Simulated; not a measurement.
Crystal: CrB2.

```
CELL_PARAMETERS angstrom
2.97000 0.00000 0.00000
-1.48500 2.57210 0.00000
0.00000 0.00000 3.07000
ATOMIC_POSITIONS crystal
Cr 0.00000 0.00000 0.00000
B 0.66667 0.33333 0.50000
B 0.33333 0.66667 0.50000
```

Below is the output of the program for this cell. Logs are shortened: lines on timing, memory, paths and dates and some standing lists are left out, and cuts for length are marked.

```text
Warning: RAYON_NUM_THREADS=2 ignored (pool sized by the plan → 2); use --threads N
Engine: dft, aarch64-unknown-linux-gnu
Pseudopotentials: kind: paw
Pseudopotential: Cr, paw, valence charge 14, recommended cutoff 420 eV (normal), Cr.paw
Pseudopotential: B, paw, valence charge 3, recommended cutoff 420 eV (normal), B.paw
Functional definition: PBEsol
  exchange = pbesol_x
  correlation = pbesol_c
Crystal: 3 atoms, lattice volume = 23.452 Å³
Basis set: ecut = 420 eV, 443 PW (Γ), exchange–correlation on 40×40×48 points (8 copies of the dense FFT grid, shifted against one another)
Bands: 16, of which v1, the nominal top of the filled ones, is band 10 counted from 1 (9 counted from 0)
Symmetry: 24 space group operations
Space group: P6/mmm (ITA 191), of the structure as read, at distance tolerance 2.9e-5 Å
Magnetic group: BNS 191.233 (UNI 1463), of the structure as read, at distance tolerance 2.9e-5 Å
k-points: 70 of 900
Non-local potential: Cr, projectors of the file, l = 0: 3, l = 1: 2, l = 2: 3, l = 3: 1
Non-local potential: B, projectors of the file, l = 0: 2, l = 1: 2, l = 2: 1
PAW form: soft (Blöchl's): semilocal exchange-correlation on the pseudo side does not see the compensation charge
PAW frozen core: Cr, regenerated for the run's functional, and the local potential with it (the file was generated under x = pbe(κ = 0.804, μ = 0.2195149727645171), c = pbe(β = 0.06672455060314922))
PAW frozen core: B, regenerated for the run's functional, and the local potential with it (the file was generated under x = pbe(κ = 0.804, μ = 0.2195149727645171), c = pbe(β = 0.06672455060314922))
PAW one-centre angular grid: Cr, 590 points (default); XC on 64 Gauss nodes
PAW one-centre angular grid: B, 110 points (default); XC on 64 Gauss nodes
Initial density: superposition of atomic densities (chi_scale 0.1, normalization cell)
Starting moments: Σ|m| = 3 μB on 1 of 3 sites
Initial wavefunctions: pseudopotential atomic-orbital guess
Functional: x = pbesol(κ = 0.804, μ = 0.12345679012345678), c = pbesol(β = 0.046)
SCF iter   1: F=—  HF=-3659.652486 eV  |F-HF|=—  |Δ(HF+E_count)|=         —  Δρ=1.73e-1 (↑1.73e-1 ↓7.95e-2)  dr2=1.82e1  dr2_m=7.19e-1  M=1.847 μB ∫|m|=1.914 μB  β_m=0.30  ethr=3.10e-3  ⟨swp⟩=4.1  Hψ=9682  notcnv=0
Mixer restart at iter 1: flushing history
preconditioner: auto → none  [metal: Δε(μ)=0.025 eV  Ē_g=11.245 eV  σ=0.050 eV  W_gap=0.12  n_scr=8 (ndim 8)  ℏωp=26.6 eV  f_vac=0.000  D(μ)=1.63/eV (n_scr^D=20)  sad-step TF]
SCF iter   2: F=—  HF=-3656.817893 eV  |F-HF|=—  |Δ(HF+E_count)|=    2.83e0  Δρ=8.27e-2 (↑8.27e-2 ↓4.76e-2)  dr2=5.55e0  dr2_m=1.65e-1  M=1.893 μB ∫|m|=2.006 μB  β_m=0.44  ethr=3.10e-3  ⟨swp⟩=3.0  Hψ=5686  notcnv=0  defer=120
[... 143 lines left out ...]
--- Per-component energies (eV) ---
  E_band       = -116.478915
  E_kinetic    = 449.871498
  E_local      = -1408.040328  (includes V_loc(G=0)·N_el)
  E_nonlocal   = 103.540609
  E_hartree    = 621.304594
  E_xc         = -206.160938
  E_vxc        = -258.479218  (∫ρ·V_xc dr)
  E_paw        = -1319.276155  (= ΣΔE_a)
  E_vpaw       = -245.980938  (= ΣTr[D̂ρ^β])
  E_aug_tail   = 0.000391  (compensation charges beyond the density's cutoff)
  E_ewald      = -1897.074161
  E_core_change = 0.189421  (= ΣΔE_core)
  E_smearing   = -0.018717  (= −TS)
  E_closure    = 0.000000  (closes the sum)
  Σ components = -3655.663785   (vs F -3655.663785, Δ=0.00e0)
--- Forces (eV/Å), atoms counted from 1 ---
  atom   1  Cr     0.00000000    -0.00000000     0.00000000
  atom   2  B      0.00000000    -0.00000000     0.00000000
  atom   3  B      0.00000000     0.00000000    -0.00000000
  max |Σ_I F_I| component: 3.70e-17 eV/Å
--- Stress (GPa, compression-positive) ---
        2.007507       0.000000       0.000000
       -0.000000       2.007507      -0.000000
        0.000000      -0.000000       2.018200
  P = ⅓ Tr σ = 2.0111 GPa (20.111 kbar)
--- Band table (eV; the first three rows and the last of 140) ---
  k-point 0 ↑: bands = ["-54.3266", "-25.8891", "-25.6994", "-25.6994", "2.5282", "13.3470", "13.3470", "14.0033", "15.6363", "17.4926", "17.4926", "20.4682", "20.4682", "22.6309", "22.6309", "24.4933"]
  k-point 1 ↑: bands = ["-54.3247", "-25.9109", "-25.6974", "-25.6974", "2.7288", "13.1674", "13.5083", "13.5083", "16.0845", "17.1111", "17.1111", "20.1729", "20.1729", "23.2594", "23.2594", "24.3938"]
  k-point 2 ↑: bands = ["-54.3199", "-25.9659", "-25.6922", "-25.6922", "3.3055", "11.5663", "13.9845", "13.9845", "16.3688", "16.3688", "16.7936", "19.3650", "19.3650", "24.1604", "24.7024", "24.7024"]
  k-point 69 ↓: bands = ["-53.7646", "-25.5076", "-25.3241", "-25.2880", "7.7385", "8.7046", "10.8885", "12.8917", "13.2708", "18.7454", "19.7117", "20.3575", "20.8915", "21.2344", "24.0796", "28.5905"]
--- Relaxed structure (7 steps of the walk, 7 accepted, 2 SCFs on fresh bases) ---
  F+E_penalty+E_count = -3655.66378474 eV   max|allowed force component| = 1.634e-16 eV/Å   (the final SCF, on the basis selected at the relaxed cell)
  cell:  # Å, volume = 21.9173 Å³
    - [2.9598004692492967, -2.133775606497548e-33, 3.430777283026649e-18]
    - [-1.4799002346246484, 2.563262396502993, -1.715388641513322e-18]
    - [3.5462916696879686e-18, 2.8918755194652833e-33, 2.8888900151649914]
  atoms:
    - { symbol: Cr, position: [2.845177722964294e-34, -4.159880927201387e-35, -7.418412301374843e-68] }
    - { symbol: B, position: [0.6666666666666666, 0.3333333333333333, 0.49999999999999994] }
    - { symbol: B, position: [0.3333333333333333, 0.6666666666666666, 0.49999999999999994] }
```

Question: Write the input and the command behind it.

Answer: Relaxation of cell and atoms with PBEsol, collinear spin, ferromagnetic start. The files as run (others can give the same):

input.yaml
```yaml
crystal:
  lattice:
    - [2.97, 0.0, 0.0]
    - [-1.485, 2.5720954492, 0.0]
    - [0.0, 0.0, 3.07]
  atoms:
    - { symbol: Cr, position: [0.0, 0.0, 0.0], spin: 3.0 }
    - { symbol: B, position: [0.6666666667, 0.3333333333, 0.5] }
    - { symbol: B, position: [0.3333333333, 0.6666666667, 0.5] }
hamiltonian:
  xc: pbesol
  pseudopotentials: { kind: paw }
magnetization:
  spin_polarized: true
kpoints:
  mp_grid: { grid: [10, 10, 9] }
scf:
  occupations: { method: fermi_dirac, width: 0.05 }
output:
  forces: true
  stress: true
  eigenvalues: true
relax:
  f_tol: 0.01
  max_steps: 40
  cell: { stress_tol: 0.05, p_target: 2.0 }
```

Potentials or basis: built-in PAW.
The run is started by
```sh
$ dft run input.yaml --threads 2 --pin off --max-ram 5632MiB --backend cpu --events-out ev --progress --plain --runs-dir out
```

Caveat: the plane-wave basis is chosen anew once the cell has moved, so the energies of steps on either side of that aren't comparable; a cell with one magnetic atom can't hold antiferromagnetic order, which such compounds often take; the PAW data sets come from PBE, with cores solved anew for the run's functional, which leaves a small shift of forces and pressure.

The PBEsol cell relaxation behind this (3 atoms in its input) took 23 s (wall time) on 2 threads of Arm Neoverse V1, with a peak memory of 0.32 GiB. The host was shared, so the time is rough. The program was a development build.
